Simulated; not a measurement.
A plane-wave DFT run (scalar-relativistic PAW potentials unless the input names others): input and command.

```yaml
crystal:
  lattice:
    - [2.8880206974, 1.6673995271, 2.385236289]
    - [-2.8880206974, 1.6673995271, 2.385236289]
    - [0.0, -3.3347990542, 2.3852362889]
  atoms:
    - { symbol: ba, position: [0.0073400755, 0.0073400755, 0.0073400755] }
    - { symbol: Ti, position: [0.5225461636, 0.5225461636, 0.5225461636] }
    - { symbol: O, position: [0.4874402905, 0.4874402905, 0.97393318] }
    - { symbol: O, position: [0.4874402905, 0.97393318, 0.4874402905] }
    - { symbol: O, position: [0.97393318, 0.4874402905, 0.4874402905] }
basis:
  ecutwfc: 420
kpoints:
  mp_grid: { grid: [6, 6, 6] }
hamiltonian:
  xc: pbe
scf:
  occupations: { method: gaussian, width: 0.02 }
  max_iter: 100
output:
  forces: true
  eigenvalues: true
  stress: true
```

```bash
dft run input.yaml --threads 1 --pin off --max-ram 2560MiB --backend cpu --events-out ev --progress --plain --runs-dir out
```

Question: What will the program do with this input?

Answer: The program refuses it, because of an unknown element (crystal.atoms[0].symbol: "Ba" → "ba"). With the sound run's settings it is accepted.

Abridged log:
```
Error: YAML parse error: error: line 7 column 17: `ba` is not an element symbol (H … Og, case-exact)
 --> <input>:7:17
  |
5 |     - [0.0, -3.3347990542, 2.3852362889]
6 |   atoms:
7 |     - { symbol: ba, position: [0.0073400755, 0.0073400755, 0.0073400755] }
  |                 ^ `ba` is not an element symbol (H … Og, case-exact)
8 |     - { symbol: Ti, position: [0.5225461636, 0.5225461636, 0.5225461636] }
9 |     - { symbol: O, position: [0.4874402905, 0.4874402905, 0.97393318] }
  |
```